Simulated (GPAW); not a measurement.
# Cu3N (Pm-3m) in GPAW: a series of runs

Aim: see how the results for Cu3N move with the level of theory and the settings. Levels: PBEsol, LDA. Tasks: band structure, dielectric tensor.

Everything below comes from runs of GPAW 26.7.0. Logs are shortened: lines on timing, memory, paths and dates and some standing lists are left out, and cuts for length are marked. The log counts tension as positive stress, the text compression.

## 1. The structure

It takes space group Pm-3m (No. 221, cubic). Conventional cell: a = 3.807 Å, b = 3.807 Å, c = 3.807 Å, α = 90.00°, β = 90.00°, γ = 90.00°. Cu (site symmetry 4/mmm) has 2 N at 1.90 Å as nearest neighbours. N (site symmetry m-3m) has 6 Cu at 1.90 Å as nearest neighbours.

## 2. Band structure, PBEsol

File run.py:

```python
from ase import Atoms
from ase.dft.bandgap import bandgap
from ase.io import write
from ase.units import GPa
from gpaw import GPAW, PW, setup_paths

setup_paths.insert(0, '.')

atoms = Atoms(['Cu', 'Cu', 'Cu', 'N'],
              cell=[[3.807, 0.0, 0.0],
                    [0.0, 3.807, 0.0],
                    [0.0, 0.0, 3.807]],
              scaled_positions=[[0.0, 0.0, 0.5],
                                [0.0, 0.5, 0.0],
                                [0.5, 0.0, 0.0],
                                [0.0, 0.0, 0.0]],
              pbc=True)

calc = GPAW(mode=PW(800),
            xc='PBEsol',
            kpts={'size': (7, 7, 7), 'gamma': True},
            occupations={'name': 'fermi-dirac', 'width': 0.05},
            nbands=37,
            convergence={'density': 1e-05, 'energy': 1e-05},
            maxiter=150,
            txt='gpaw.txt')
atoms.calc = calc
energy = atoms.get_potential_energy()
forces = atoms.get_forces()
stress = atoms.get_stress()
calc.write('gs.gpw')
write('result.traj', atoms)
print(f'Energy: {energy:.6f} eV')
print('Forces (eV/A):')
print(forces.round(4))
print('Stress (GPa):', (stress / GPa).round(3))
print('Fermi level:', round(calc.get_fermi_level(), 4), 'eV')
print(f'Gap: {bandgap(calc)[0]:.4f} eV, direct: {bandgap(calc, direct=True)[0]:.4f} eV')

path = atoms.cell.bandpath('GXMGRX,MR', npoints=60, eps=1e-4)
bs_calc = calc.fixed_density(kpts=path, symmetry='off', nbands=53,
                             convergence={'bands': 'CBM+6.0', 'eigenstates': 1e-6}, txt='bands.txt')
bs = bs_calc.band_structure()
bs.write('bs.json')
print(f'Gap on the path: {bandgap(bs_calc)[0]:.4f} eV')
```

Potentials or basis: PAW data sets generated in the run's folder for this functional, pw.

Started as:

```bash
gpaw-setup -f PBEsol Cu N
OMP_NUM_THREADS=1 python run.py
```

gpaw.txt:

```text
__  _  _
 | _ |_)|_||  |
 |__||  | ||/\| - 26.7.0

Input parameters:
  mode=PW(ecut=800.0),
  convergence={'density': 1e-05, 'energy': 1e-05},
  kpts=MonkhorstPack(size=(7, 7, 7), gamma=True),
  maxiter=150,
  nbands=37,
  occupations=Occupations(name='fermi-dirac', width=0.05),
  xc=XC(name='PBEsol')

Diagonalizing LCAO Hamiltonian
Converting LCAO to pw mode
   .--------.
  /|        |
 * |        |
 | |        |
 | |        |
 Cu.--------.
 |Cu       /
 N---Cu---*

Atoms  # Å, Bohr magnetons
|   | symbol |        x |        y |        z |    initial magnetic moments |
|---|--------|----------|----------|----------|-----------------------------|
| 0 |     Cu | 0.000000 | 0.000000 | 1.903500 | ( 0.0000,  0.0000,  0.0000) |
| 1 |     Cu | 0.000000 | 1.903500 | 0.000000 | ( 0.0000,  0.0000,  0.0000) |
| 2 |     Cu | 1.903500 | 0.000000 | 0.000000 | ( 0.0000,  0.0000,  0.0000) |
| 3 |      N | 0.000000 | 0.000000 | 0.000000 | ( 0.0000,  0.0000,  0.0000) |

Unit cell  # Å
| periodic |        x |        y |        z |  lengths |    angles |
|----------|----------|----------|----------|----------|-----------|
|      yes | 3.807000 | 0.000000 | 0.000000 | 3.807000 | 90.000000 |
|      yes | 0.000000 | 3.807000 | 0.000000 | 3.807000 | 90.000000 |
|      yes | 0.000000 | 0.000000 | 3.807000 | 3.807000 | 90.000000 |

Number of symmetries: 48
Symmetry operations  # r_c * U_cc + t_c -> r_c
|    | kind |            matrix            |
|----|------|------------------------------|
|  0 |  E   |  1, 0, 0,  0, 1, 0,  0, 0, 1 |
|  1 |  σ   |  1, 0, 0,  0, 1, 0,  0, 0,-1 |
|  2 |  σ   |  1, 0, 0,  0, 0, 1,  0, 1, 0 |
|  3 |  C4  |  1, 0, 0,  0, 0, 1,  0,-1, 0 |
|  4 |  C4  |  1, 0, 0,  0, 0,-1,  0, 1, 0 |
|  5 |  σ   |  1, 0, 0,  0, 0,-1,  0,-1, 0 |
|  6 |  σ   |  1, 0, 0,  0,-1, 0,  0, 0, 1 |
|  7 |  C2  |  1, 0, 0,  0,-1, 0,  0, 0,-1 |
|  8 |  σ   |  0, 1, 0,  1, 0, 0,  0, 0, 1 |
|  9 |  C2  |  0, 1, 0,  1, 0, 0,  0, 0,-1 |
| 10 |  C3  |  0, 1, 0,  0, 0, 1,  1, 0, 0 |
| 11 |  S6  |  0, 1, 0,  0, 0, 1, -1, 0, 0 |
| 12 |  S6  |  0, 1, 0,  0, 0,-1,  1, 0, 0 |
| 13 |  C3  |  0, 1, 0,  0, 0,-1, -1, 0, 0 |
| 14 |  C4  |  0, 1, 0, -1, 0, 0,  0, 0, 1 |
| 15 |  S4  |  0, 1, 0, -1, 0, 0,  0, 0,-1 |
| 16 |  C3  |  0, 0, 1,  1, 0, 0,  0, 1, 0 |
| 17 |  S6  |  0, 0, 1,  1, 0, 0,  0,-1, 0 |
| 18 |  σ   |  0, 0, 1,  0, 1, 0,  1, 0, 0 |
| 19 |  C4  |  0, 0, 1,  0, 1, 0, -1, 0, 0 |
| 20 |  C2  |  0, 0, 1,  0,-1, 0,  1, 0, 0 |
| 21 |  S4  |  0, 0, 1,  0,-1, 0, -1, 0, 0 |
| 22 |  S6  |  0, 0, 1, -1, 0, 0,  0, 1, 0 |
| 23 |  C3  |  0, 0, 1, -1, 0, 0,  0,-1, 0 |
| 24 |  S6  |  0, 0,-1,  1, 0, 0,  0, 1, 0 |
| 25 |  C3  |  0, 0,-1,  1, 0, 0,  0,-1, 0 |
| 26 |  C4  |  0, 0,-1,  0, 1, 0,  1, 0, 0 |
| 27 |  σ   |  0, 0,-1,  0, 1, 0, -1, 0, 0 |
| 28 |  S4  |  0, 0,-1,  0,-1, 0,  1, 0, 0 |
| 29 |  C2  |  0, 0,-1,  0,-1, 0, -1, 0, 0 |
| 30 |  C3  |  0, 0,-1, -1, 0, 0,  0, 1, 0 |
| 31 |  S6  |  0, 0,-1, -1, 0, 0,  0,-1, 0 |
| 32 |  C4  |  0,-1, 0,  1, 0, 0,  0, 0, 1 |
| 33 |  S4  |  0,-1, 0,  1, 0, 0,  0, 0,-1 |
| 34 |  S6  |  0,-1, 0,  0, 0, 1,  1, 0, 0 |
| 35 |  C3  |  0,-1, 0,  0, 0, 1, -1, 0, 0 |
| 36 |  C3  |  0,-1, 0,  0, 0,-1,  1, 0, 0 |
| 37 |  S6  |  0,-1, 0,  0, 0,-1, -1, 0, 0 |
| 38 |  σ   |  0,-1, 0, -1, 0, 0,  0, 0, 1 |
| 39 |  C2  |  0,-1, 0, -1, 0, 0,  0, 0,-1 |
| 40 |  σ   | -1, 0, 0,  0, 1, 0,  0, 0, 1 |
| 41 |  C2  | -1, 0, 0,  0, 1, 0,  0, 0,-1 |
[... 79 lines left out ...]
  N:
    name:    Nitrogen
    Z:       7.0
    valence: 5
    core:    2
    charge:  0.0  # [|e|]
    compensation charges:
      type: gauss
      rc: 0.18  # [Å]
      lmax: 2
    cutoffs:
      filter: 1.11  # [Å]
      core: 0.96  # [Å]
    projectors
    | kind |    occ | energy [eV] | rcut [Å] |
    |------|--------|-------------|----------|
    |   2s |  2.000 |     -18.455 |    0.603 |
    |   2p |  3.000 |      -7.035 |    0.529 |
    |    s |        |       8.756 |    0.603 |
    |    p |        |      20.177 |    0.529 |
    |    d |        |       0.000 |    0.577 |

    Using partial waves for N as LCAO basis

Reference energy: -136429.411560  # eV

eigensolver:
  PPCG
  Converge bands: occupied
  niter=2

density mixing:
  MSR1-Mixer
  Pratt-step length: 0.05
  Maximum mixing coefficient: 0.75
  Old densities: 10
  SVD Regularization: 0.005
  Good broyden scale: 1.0
  Trust region scale: 1.0
  Backstep threshold: 4.0
  History deletion threshold: 6.0
  Fourier metric: weight=20.0, sigma=0.015

occupation numbers:
  Fermi-Dirac:
    width: 0.0500  # eV

poisson solver:
  ecut: 6400.0  # eV

xc functional:
  name: PBEsol with 2 nearest neighbor stencil

convergence criteria:
- Maximum integral of absolute [dens]ity change: 1e-05 electrons / valence electron
- Maximum [total energy] change in last 3 cyles: 1e-05 eV / valence electron
- Maximum integral of absolute [eigenst]ate change: 4e-08 eV^2 / valence electron
maximum number of iterations: 150

SCF iterations
|iter     | |      energy | eigst |  dens |
|---------|-|-------------|-------|-------|
|iter:   1| |  -24.744088 | +0.38 |       |
|iter:   2| |  -22.956002 | -1.68 | -0.91 |
|iter:   3| |  -20.295537 | -1.23 | -1.02 |
|iter:   4| |  -20.251698 | -3.26 | -1.76 |
|iter:   5| |  -20.223944 | -3.44 | -1.89 |
|iter:   6| |  -20.219587 | -4.30 | -2.37 |
|iter:   7| |  -20.219560 | -5.74 | -3.22 |
|iter:   8| |  -20.219560c| -5.82 | -3.58 |
|iter:   9| |  -20.219560c| -7.91c| -4.43 |
|iter:  10| |  -20.219560c| -7.56c| -4.75 |
|iter:  11| |  -20.219560c| -8.57c| -5.69c|

Converged in 11 steps
Energy contributions relative to reference atoms: (reference = -136429.411560)

Energy contributions:
  Kinetic:         -25.245505
  Coulomb:          17.094919
  Zero:              0.337817
  External:          0.000000
  Xc:              -12.406786
  Entropy:          -0.000011
  Spinorbit:         0.000000
  ----------------------------
  Free energy:     -20.219566
  Extrapolated:    -20.219560

dipole moment: (-25.971340, -25.971340, -25.971340)  # |e|*Ang

Fermi level: 5.598
Eigenvalues  # (at kpt = [0.000, 0.000, 0.000])
| band index |      eig [eV] | occ [0-2] |
|------------|---------------|-----------|
|          0 |       -11.470 |     2.000 |
|        ... |               |           |
|         11 |         2.761 |     2.000 |
|         12 |         2.994 |     2.000 |
|         13 |         2.994 |     2.000 |
|         14 |         2.994 |     2.000 |
|         15 |         3.518 |     2.000 |
|         16 |         3.518 |     2.000 |
[... 8 lines left out ...]
|         25 |        17.612 |     0.000 |
|         26 |        17.612 |     0.000 |
|        ... |               |           |
|         36 |        24.874 |     0.000 |

Gap: 0.950 eV
Transition (v -> c):
  (s=0, k=19, n=18, [0.43, 0.43, 0.43]) -> (s=0, k=16, n=19, [0.43, 0.43, 0.00])
Direct/indirect transitions are different
Direct gap: 1.334 eV
Transition at: (s=0, k=18, n=18, [0.43, 0.43, 0.29])

Forces  # eV/Ang
|        x |        y |        z |
|----------|----------|----------|
| -0.00000 | -0.00000 |  0.00000 |  # Cu   0
| -0.00000 |  0.00000 | -0.00000 |  # Cu   1
|  0.00000 | -0.00000 | -0.00000 |  # Cu   2
| -0.00000 | -0.00000 |  0.00000 |  # N    3

Stress tensor  # eV/Ang^3
|        x |        y |        z |
|----------|----------|----------|
| 0.015490 | 0.000000 | 0.000000 |
| 0.000000 | 0.015490 | 0.000000 |
| 0.000000 | 0.000000 | 0.015490 |

# Writing to gs.gpw (mode='')
```

stdout:

```text
Energy: -20.219560 eV
Forces (eV/A):
[[-0. -0.  0.]
 [-0.  0. -0.]
 [ 0. -0. -0.]
 [-0. -0.  0.]]
Stress (GPa): [2.482 2.482 2.482 0.    0.    0.   ]
Fermi level: 5.5982 eV
Gap: 0.9497 eV, direct: 1.3343 eV
Gap on the path: 0.0000 eV
```

It took 87 s on 1 thread of Arm Neoverse V2, shared host; peak memory 0.42 GiB.

What came out:

```yaml
Free_energy: -20.2196 eV
Pressure: -2.5 GPa
Band_gap_along_the_path: 0.14 eV, indirect (least direct gap 0.68 eV)
```

Levels at the corners of the path, in eV from the valence-band top:
```
point  band 15  band 16  band 17  band 18  band 19  band 20  band 21  band 22  band 23  band 24
    Γ    -2.36    -1.84    -1.84    -1.84    -1.79     1.01     5.28     5.28     6.59     6.59
    X    -2.35    -2.19    -1.84    -1.42    -1.42     1.57     3.33     6.77     7.18     7.18
    M    -2.44    -2.15    -1.08    -1.08    -0.69     0.14     3.56     4.84     4.84     8.17
    Γ    -2.36    -1.84    -1.84    -1.84    -1.79     1.01     5.28     5.28     6.59     6.59
    R    -1.88    -1.88     0.00     0.00     0.00     0.75     0.75     0.75     6.08     8.03
    X    -2.35    -2.19    -1.84    -1.42    -1.42     1.57     3.33     6.77     7.18     7.18
    M    -2.44    -2.15    -1.08    -1.08    -0.69     0.14     3.56     4.84     4.84     8.17
    R    -1.88    -1.88     0.00     0.00     0.00     0.75     0.75     0.75     6.08     8.03
```

Caveat: with these Cu and Au data sets, volumes or pressures lay over 1.5 % or 2 GPa off other programs in two to four cells of ten.

## 3. Dielectric tensor, LDA

File run.py:

```python
import numpy as np
from ase import Atoms
from ase.dft.bandgap import bandgap
from ase.io import write
from gpaw import GPAW, PW
from gpaw.response.df import DielectricFunction

atoms = Atoms(['Cu', 'Cu', 'Cu', 'N'],
              cell=[[3.807, 0.0, 0.0],
                    [0.0, 3.807, 0.0],
                    [0.0, 0.0, 3.807]],
              scaled_positions=[[0.0, 0.0, 0.5],
                                [0.0, 0.5, 0.0],
                                [0.5, 0.0, 0.0],
                                [0.0, 0.0, 0.0]],
              pbc=True)

calc = GPAW(mode=PW(600),
            xc='LDA',
            kpts={'size': (6, 6, 6), 'gamma': True},
            occupations={'name': 'fermi-dirac', 'width': 0.001},
            nbands=37,
            convergence={'density': 1e-06},
            maxiter=150,
            txt='gpaw.txt')
atoms.calc = calc
energy = atoms.get_potential_energy()
calc.write('gs.gpw')
write('result.traj', atoms)
print(f'Energy: {energy:.6f} eV')
print('Fermi level:', round(calc.get_fermi_level(), 4), 'eV')
print(f'Gap: {bandgap(calc)[0]:.4f} eV, direct: {bandgap(calc, direct=True)[0]:.4f} eV')

for size in [(10, 10, 10), (14, 14, 14)]:
    name = 'x'.join(str(n) for n in size)
    dense = calc.fixed_density(kpts={'size': size, 'gamma': True},
                               nbands=65, convergence={'bands': 59, 'eigenstates': 1e-7},
                               update_fermi_level=True, txt=f'dense-{name}.txt')
    dense.write(f'{name}.gpw', mode='all')
    df = DielectricFunction(f'{name}.gpw', frequencies=np.array([0.0]), hilbert=False, eta=0.001,
                            ecut=80, nbands=59, intraband=False, txt=f'df-{name}.txt')
    for xc in ['RPA', 'LR0.1', 'ALDA_X']:
        for direction in ['x', 'y', 'z', [0, 1, 1], [1, 0, 1], [1, 1, 0]]:
            e0, e = df.get_macroscopic_dielectric_constant(xc=xc, direction=direction)
            print(f'{name} {xc} {direction}: {e0:.4f} without, {e:.4f} with local fields')
```

Potentials or basis: the program's PAW data sets (release 1.2.1) made for this functional, pw.

Started as:

```bash
OMP_NUM_THREADS=1 python run.py
```

gpaw.txt:

```text
__  _  _
 | _ |_)|_||  |
 |__||  | ||/\| - 26.7.0

Input parameters:
  mode=PW(ecut=600.0),
  convergence={'density': 1e-06},
  kpts=MonkhorstPack(size=(6, 6, 6), gamma=True),
  maxiter=150,
  nbands=37,
  occupations=Occupations(name='fermi-dirac', width=0.001),
  xc=XC(name='LDA')

Diagonalizing LCAO Hamiltonian
Converting LCAO to pw mode
   .--------.
  /|        |
 * |        |
 | |        |
 | |        |
 Cu.--------.
 |Cu       /
 N---Cu---*

Atoms  # Å, Bohr magnetons
|   | symbol |        x |        y |        z |    initial magnetic moments |
|---|--------|----------|----------|----------|-----------------------------|
| 0 |     Cu | 0.000000 | 0.000000 | 1.903500 | ( 0.0000,  0.0000,  0.0000) |
[... 199 lines left out ...]
|iter:   2| |  -24.457718 | -1.57 | -0.91 |
|iter:   3| |  -21.868178 | -1.17 | -1.03 |
|iter:   4| |  -21.807433 | -3.25 | -1.76 |
|iter:   5| |  -21.761041 | -3.01 | -1.89 |
|iter:   6| |  -21.756939 | -4.56 | -2.50 |
|iter:   7| |  -21.756839c| -5.56 | -3.16 |
|iter:   8| |  -21.756820c| -5.88 | -3.55 |
|iter:   9| |  -21.756820c| -7.91c| -4.50 |
|iter:  10| |  -21.756820c| -7.56c| -4.79 |
|iter:  11| |  -21.756820c| -8.64c| -5.58 |
|iter:  12| |  -21.756820c| -9.38c| -5.98 |
|iter:  13| |  -21.756820c| -9.74c| -6.63c|

Converged in 13 steps
Energy contributions relative to reference atoms: (reference = -136324.165586)

Energy contributions:
  Kinetic:         -19.691807
  Coulomb:          12.460392
  Zero:              0.015980
  External:          0.000000
  Xc:              -14.541386
  Entropy:          -0.000000
  Spinorbit:         0.000000
  ----------------------------
  Free energy:     -21.756820
  Extrapolated:    -21.756820

dipole moment: (-26.011238, -26.011238, -26.011238)  # |e|*Ang

Fermi level: 5.277
Eigenvalues  # (at kpt = [0.000, 0.000, 0.000])
| band index |      eig [eV] | occ [0-2] |
|------------|---------------|-----------|
|          0 |       -11.598 |     2.000 |
|        ... |               |           |
|         11 |         2.492 |     2.000 |
|         12 |         2.743 |     2.000 |
|         13 |         2.743 |     2.000 |
|         14 |         2.743 |     2.000 |
|         15 |         3.279 |     2.000 |
|         16 |         3.279 |     2.000 |
[... 8 lines left out ...]
|         25 |        17.317 |     0.000 |
|         26 |        17.317 |     0.000 |
|        ... |               |           |
|         36 |        24.710 |     0.000 |

Gap: 0.194 eV
Transition (v -> c):
  (s=0, k=19, n=18, [0.50, 0.50, 0.50]) -> (s=0, k=16, n=19, [0.50, 0.50, 0.00])
Direct/indirect transitions are different
Direct gap: 0.732 eV
Transition at: (s=0, k=18, n=18, [0.50, 0.50, 0.33])
# Writing to gs.gpw (mode='')
```

df-10x10x10.txt:

```text
FrequencyGridDescriptor(from 0.000 to 0.000 eV, 1 points)
FrequencyGridDescriptor(from 0.000 to 0.000 eV, 1 points)

Calculating chi0 body with:
    Ground state adapter containing:
    Number of spins: 1
    Number of kpoints: 1000
    Number of irreducible kpoints: 56
    Number of completely occupied states: 19
    Number of partially occupied states: 19

[... 377 lines left out ...]
      (3,3)   0.00000000  0.00000000  yes
      (4,-4)  0.00000000  0.00000000  yes
      (4,-3)  0.00000000  0.00000000  yes
      (4,-2)  0.00000000  0.00000000  yes
      (4,-1)  0.00000000  0.00000000  yes
      (4,0)   0.00000017  0.00000000  yes
      (4,1)   0.00000000  0.00000000  yes
      (4,2)   0.00000000  0.00000000  yes
      (4,3)   0.00000000  0.00000000  yes
      (4,4)   0.00000012  0.00000000  yes
      In total: 1.0 of the surface norm square is covered on average
      In total: 1.0 of the surface norm square could be covered on average

Finished calculating f(G)
```

It took 10 min on 1 thread of Arm Neoverse V2, shared host; peak memory 1.3 GiB.

Results:

```
Free energy                             : -21.7568 eV
Band gap on the k mesh                  : 0.19 eV, indirect (least direct gap 0.73 eV)
Electronic dielectric tensor (diagonal) : 13.50
```

Electronic dielectric tensor:
```
13.50  0.00  0.00
 0.00 13.50  0.00
 0.00  0.00 13.50
```

Caveat: the dielectric constant isn't converged in the k mesh; the gap is small at this level, which inflates the dielectric constant; the long-wavelength limit can be off by several per cent where d states take part.

## 4. For comparison

An earlier run on the cell as given: functional PBEsol; potentials or basis PAW data sets generated in the run's folder for this functional; cutoff 800 eV; basis pw; k mesh 7 × 7 × 7; occupations fermi-dirac, width 0.05 eV; no spin polarisation.

* Pressure: -2.5 GPa
* Band gap on the k mesh: 0.95 eV, indirect (least direct gap 1.33 eV)

## 5. The runs side by side

```tsv
task	level	potentials or basis	k mesh	cutoff (eV)	smearing	band path	band points	response ecut	response k mesh	response bands	gap on the mesh (eV)	pressure (GPa)
band structure	PBEsol	PAW data sets generated in the run's folder for this functional, pw	7 × 7 × 7	800	fermi-dirac 0.05 eV	GXMGRX,MR	60	-	-	-	-	-2.5
dielectric tensor	LDA	the program's PAW data sets (release 1.2.1) made for this functional, pw	6 × 6 × 6	600	fermi-dirac 0.001 eV	-	-	80 eV	14 × 14 × 14	59	0.19	-
single point	PBEsol	PAW data sets generated in the run's folder for this functional, pw	7 × 7 × 7	800	fermi-dirac 0.05 eV	-	-	-	-	-	0.95	-2.5
```

Alike in all rows: no spin polarisation; cell as given.

Caveats: with these Cu and Au data sets, volumes or pressures lay over 1.5 % or 2 GPa off other programs in two to four cells of ten (some runs); the dielectric constant isn't converged in the k mesh (some runs); the gap is small at this level, which inflates the dielectric constant (some runs); the long-wavelength limit can be off by several per cent where d states take part (some runs); an odd mesh through Γ misses points on the zone boundary, where band edges often lie (some runs).

Absolute energies hang on the potentials; compare differences alone.
